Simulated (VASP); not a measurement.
The system is SrAs2Pd2.

```
Sr As Pd
1.0
    -2.19903    2.19903    5.15455
     2.19903   -2.19903    5.15455
     2.19903    2.19903   -5.15455
Sr As Pd
1 2 2
Direct
  0.00000 0.00000 0.00000
  0.62379 0.62379 0.00000
  0.37621 0.37621 0.00000
  0.75000 0.25000 0.50000
  0.25000 0.75000 0.50000
```

The cell is a database's computed one.

```yaml
Program: VASP 6.6.1
Task: relaxation of cell and atoms
Functional: PBE
Dispersion: D3(BJ)
Potentials_or_basis: VASP PAW PBE potentials, release 64 (Sr_sv, As, Pd)
Cutoff: 600 eV
k_mesh: 12 × 12 × 12
Occupations: methfessel-paxton, width 0.1 eV
Spin: no spin polarisation
```

At the start: pressure -1.9 GPa; volume 19.94 Å³/atom.

**Question.** How do energy, volume and symmetry change on relaxing?

**Answer.** Over 7 steps the energy falls by 2.9 meV/atom and the volume is 19.50 Å³/atom (-2.2 %); space group I4/mmm (No. 139, to 0.05 Å).

The path:
```tsv
step	energy change (eV)	largest force (eV/Å)	pressure (GPa)	volume (Å³)
1	0.0000	0.0188	-1.94	99.70
2	-0.0067	0.2037	1.47	96.26
3	-0.0128	0.1264	0.01	97.64
4	-0.0138	0.0556	0.02	97.54
5	-0.0140	0.0002	0.02	97.47
6	-0.0142	0.0025	-0.02	97.48
7	-0.0143	0.0075	-0.06	97.51
```

Final structure:
```yaml
crystal:
  lattice:
    - [-2.17952, 2.17952, 5.13185]
    - [2.17952, -2.17952, 5.13185]
    - [2.17952, 2.17952, -5.13185]
  atoms:
    - { symbol: Sr, position: [0.00000, 0.00000, 0.00000] }
    - { symbol: As, position: [0.62255, 0.62255, 0.00000] }
    - { symbol: As, position: [0.37745, 0.37745, 0.00000] }
    - { symbol: Pd, position: [0.75000, 0.25000, 0.50000] }
    - { symbol: Pd, position: [0.25000, 0.75000, 0.50000] }
```

Caveat: pairwise dispersion overbinds metals, which lowers pressure and volume.

The PBE+D3(BJ) cell relaxation behind this (5 atoms in its input) took 9.3 min on 2 MPI ranks of Intel Xeon 6975P-C (Granite Rapids). Launch command: `mpirun -np 2 vasp_std > vasp.out`. The host was shared with other jobs, which can slow a run.
